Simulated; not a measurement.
Theory: DFT PBEsol, scalar-relativistic, plane waves, PAW.

Cutoff 420 eV; k points 6×6×8 on the computed 4-atom cell (Γ-centred); Gaussian smearing, width 0.02 eV; no spin polarisation.

```
CELL_PARAMETERS angstrom
4.94759 0.00000 0.00000
0.00000 4.94759 0.00000
0.00000 0.00000 3.98921
ATOMIC_POSITIONS crystal
Ba 0.00000 0.50000 0.26172
Ba 0.50000 0.00000 0.73828
O 0.50000 0.50000 0.00000
O 0.00000 0.00000 0.00000
```

(1) Is this geometry at equilibrium? Which atom feels the largest force?

(2) Give all forces and the stress.

## Answers

(1) It isn't. Atom 1 (Ba) feels (0.00, 0.00, -0.57) eV/Å, 0.565 eV/Å in size, and symmetry-related atoms feel the same size.

(2)
```json
{"atom": "Ba1", "Fx": "0.000", "Fy": "0.000", "Fz": "-0.565"}
{"atom": "Ba2", "Fx": "0.000", "Fy": "0.000", "Fz": "0.565"}
{"atom": "O3", "Fx": "0.000", "Fy": "0.000", "Fz": "0.000"}
{"atom": "O4", "Fx": "0.000", "Fy": "0.000", "Fz": "0.000"}
```
Stress (GPa, compression positive):
```
-9.89  0.00  0.00
 0.00 -9.89  0.00
 0.00  0.00 -3.99
```

This form isn't the usual stable structure of the compound.

Run time: the PBEsol single point behind this (4 atoms in its input) took 12 s of wall time on one thread (processor not recorded). The command was `dft run input.yaml --threads 1 --pin off --max-ram 1331MiB --backend cpu --events-out ev --progress --plain --runs-dir out`. The program was a development build.
